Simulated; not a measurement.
Here is a calculation.

Contents of input.yaml:

```yaml
crystal:
  lattice:
    - [4.1681106533, 0.0, 0.0]
    - [-2.0840553266, 3.6096897115, 0.0]
    - [0.0, 0.0, 6.83999007]
  atoms:
    - { symbol: In, position: [0.3333333333, 0.6666666667, 0.00019625] }
    - { symbol: In, position: [0.6666666667, 0.3333333333, 0.50019625] }
    - { symbol: P, position: [0.3333333333, 0.6666666667, 0.37480475] }
    - { symbol: P, position: [0.6666666667, 0.3333333333, 0.87480475] }
hamiltonian:
  xc: revpbe
  pseudopotentials: { kind: paw }
kpoints:
  mp_grid: { grid: [7, 7, 4] }
  band_path:
    path:
      - [[0.0, 0.0, 0.0], [0.5, 0.0, 0.0], [0.3333333333, 0.3333333333, 0.0], [0.0, 0.0, 0.0], [0.0, 0.0, 0.5], [0.5, 0.0, 0.5], [0.3333333333, 0.3333333333, 0.5], [0.0, 0.0, 0.5]]
      - [[0.5, 0.0, 0.5], [0.5, 0.0, 0.0]]
      - [[0.3333333333, 0.3333333333, 0.0], [0.3333333333, 0.3333333333, 0.5]]
    npoints: 14
scf:
  occupations: { method: fermi_dirac, width: 0.05 }
  n_extra_bands: 10
output:
  forces: true
  stress: true
  eigenvalues: true
  fatbands: true
```

Potentials or basis: built-in PAW.

Launch:

```console
$ dft run input.yaml --threads 2 --pin off --max-ram 5632MiB --backend cpu --events-out ev --progress --plain --runs-dir out
```

(1) Estimate the band gap on the k mesh.

(2) Predict the band gap along the path.

(3) Estimate the pressure.

Results:

(1) 0.76 eV, direct.

(2) 0.76 eV, direct.

(3) 3.0 GPa.

Caveat: spin-orbit coupling is left out, which moves the levels of the heavy elements; the PAW data sets come from PBE, with cores solved anew for the run's functional, which leaves a small shift of forces and pressure.

Time and hardware: the revPBE band structure behind this (4 atoms in its input) took 13 s of wall time on 2 threads of Intel Xeon at 2.7 GHz, with a peak memory of 0.48 GiB. The host was shared with other jobs. The program was a development build.
